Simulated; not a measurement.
# Ca₂Ta₂O₇: what a change does to the field gradients

Base: a COD entry whose atoms were relaxed with PBE, the cell held.

```
Ca Ta O
1.0
     0.00000    5.18500    5.18500
     5.18500    0.00000    5.18500
     5.18500    5.18500    0.00000
Ca Ta O
4 4 14
Direct
  0.62500 0.62500 0.62500
  0.12500 0.62500 0.62500
  0.62500 0.62500 0.12500
  0.62500 0.12500 0.62500
  0.12500 0.12500 0.12500
  0.62500 0.12500 0.12500
  0.12500 0.12500 0.62500
  0.12500 0.62500 0.12500
  0.50000 0.50000 0.50000
  0.75000 0.75000 0.75000
  0.80547 0.19453 0.19453
  0.44453 0.05547 0.44453
  0.19453 0.80547 0.80547
  0.05547 0.44453 0.05547
  0.19453 0.80547 0.19453
  0.44453 0.44453 0.05547
  0.80547 0.19453 0.80547
  0.05547 0.05547 0.44453
  0.44453 0.05547 0.05547
  0.19453 0.19453 0.80547
  0.05547 0.44453 0.44453
  0.80547 0.80547 0.19453
```

Atoms are numbered from 1 in the order listed; like atoms form one site, named after its first atom.

Computed with an electronic-structure code: DFT, PBE, plane waves and PAW, scalar-relativistic, 420 eV cutoff, Γ-centred 4×4×4 k-points, Fermi–Dirac smearing 0.02 eV.

Task: Variant: x and y compressed by 2 %, ions at fixed fractional positions. What happens to the gradients (10²¹ V/m²)?

Result: 

| site | atoms | V_zz base | η base | V_zz variant | η variant |
| --- | --- | --- | --- | --- | --- |
| Ca | 1, 2, 3, 4 | -9.02 | 0.00 | -9.46 | 0.02 |
| Ta | 5, 6, 7, 8 | 10.53 | 0.00 | 11.88 | 0.76 |
| O9 | 9, 10 | 0.00 | – | 0.19 | 0.00 |
| O11 | 11, 12, 13, 14, 15, … | -0.66 | 0.52 | -0.54 | 0.09 |
| O16 | 16, 18, 20, 22 | -0.66 | 0.52 | 0.52 | 0.23 |

The largest change of V_zz along a kept axis is on Ta, from 10.53 to 11.88. In per cent, |V_zz| changes by +5 on Ca, +13 on Ta, -19 on O (all sites that start above 0.5, bar those whose gradient vanishes or changes sign or whose main axis turns by over 40°). Where |V_zz| stays above 0.1 and the axes keep their order, η moves most on Ta, from 0.00 to 0.76. On O11 V_xx and V_yy change places (or their axes turn by over 50°), so the two values of η hide a larger change. On O16 the largest principal value lies along another axis in the second run, so the two V_zz can't be compared directly. The number of symmetry-distinct sites goes from 4 to 5.

Without spin–orbit coupling the gradients at and beside Ta can be off by some per cent, at some sites by more. With these PAW files V_zz is typically within 2 to 3 % of all-electron values, but misses above 10 % occur on Ta.
For the base: At this cell the PBE pressure is 7 GPa, so with PBE the cell would grow if it were relaxed.
For the variant: At this changed cell the PBE pressure is 16 GPa. The atoms aren't relaxed in the changed cell (largest force 0.5 eV/Å).

Of two timed runs behind this (inputs of 22 atoms), the shorter took 19 s of wall time and the longer 30 s, on one thread of Intel Xeon 6975P-C (Granite Rapids). Launch command: `dft run input.yaml --threads 1 --pin off --max-ram 3072MiB --backend cpu --events-out ev --progress --plain --runs-dir out`. The hosts were shared with other jobs. The program was a development build.
